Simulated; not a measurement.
# CuPd: compression at zero temperature

One table from this session's results is given with a row withheld; the runs are named, their logs left out.

Computed with an electronic-structure code (DFT PBEsol, scalar-relativistic, plane waves, PAW, unless a step's input says otherwise).

1 further run of the same task is left out (set aside as unsound or not needed).

### The structure to begin with

It takes space group Pm-3m (No. 221, cubic). Conventional cell: a = 2.961 Å, b = 2.961 Å, c = 2.961 Å, α = 90.00°, β = 90.00°, γ = 90.00°. Cu (site symmetry m-3m) is surrounded by 8 Pd at 2.56 Å. Pd (site symmetry m-3m) has 8 Cu at 2.56 Å in its first shell of neighbours.

Coordinates:

```xyz
2
Lattice="2.9615 0.0000 0.0000 0.0000 2.9615 0.0000 0.0000 0.0000 2.9615" Properties=species:S:1:pos:R:3 pbc="T T T"
Cu    0.0000    0.0000    0.0000
Pd    1.4807    1.4807    1.4807
```

It is the result of an earlier relaxation at this level (volume 12.99 Å³/atom; gap on the mesh: none (metal)).

The first run:

File input.yaml:

```yaml
crystal:
  lattice:
    - [2.9807674835, 0.0, 0.0]
    - [0.0, 2.9807674835, 0.0]
    - [0.0, 0.0, 2.9807674835]
  atoms:
    - { symbol: Cu, position: [0.0, 0.0, 0.0] }
    - { symbol: Pd, position: [0.5, 0.5, 0.5] }
basis:
  ecutwfc: 420
kpoints:
  mp_grid: { grid: [14, 14, 14] }
hamiltonian:
  xc: pbesol
scf:
  occupations: { method: gaussian, width: 0.1 }
output:
  forces: true
  stress: true
  eigenvalues: true
relax:
  adjacent_minimum: "off"
  f_tol: 0.008
  max_steps: 50
  cell: { stress_tol: 0.08, p_target: -2.0 }
```

The run is started by

```console
$ dft run input.yaml --threads 1 --pin off --max-ram 2560MiB --backend cpu --events-out ev --progress --plain --runs-dir out
```

Among the steps run: Target pressure -2 GPa; Relaxing at 2 GPa; Target pressure 5 GPa; Relaxing at 10 GPa; 20 GPa; 40 GPa.

One of the session's tables, all rows but one given; the rest of the session is left out.

Lengths are those of the vectors of the cell that was run:

```
P (GPa)  V (Å³/atom)  a (Å)  b (Å)  c (Å)  ΔH (eV/atom)
     -2        13.14  2.973  2.973  2.973        -0.163
      0        12.99  2.961  2.961  2.961         0.000
      2        12.85  2.951  2.951  2.951         0.161
      5        12.66  2.937  2.937  2.937         0.400
     10            ?      ?      ?      ?             ?
     20        11.91  2.878  2.878  2.878         1.548
     40        11.21  2.819  2.819  2.819         2.989
```

Estimate the missing values for P (GPa) = 10.

Worked estimate for «V (Å³/atom)». A straight line through the neighbours (5, 12.66) and (20, 11.91) gives 12.66 + (11.91 − 12.66) × (10 − 5) / (20 − 5) = 12.41; a parabola fitted to 4 rows on both sides gives 12.39.

**Answer.** V (Å³/atom): 12.38; a (Å): 2.915; b (Å): 2.915; c (Å): 2.915; ΔH (eV/atom): 0.791. In «V (Å³/atom)» the line misses by +0.03 and the parabola by +0.01.

ΔH is E + PV over the energy at zero pressure; a, b and c are the vectors of the computed cell. 

Time and hardware: 7 timed runs behind this (inputs of 2 atoms) needed 8.8 to 14 s of wall time each (median 9.4 s), on one thread of Arm Neoverse V1 or Arm Neoverse V2. Among them: PBEsol cell relaxation, 14 s. The hosts were shared with other jobs. The program was a development build.
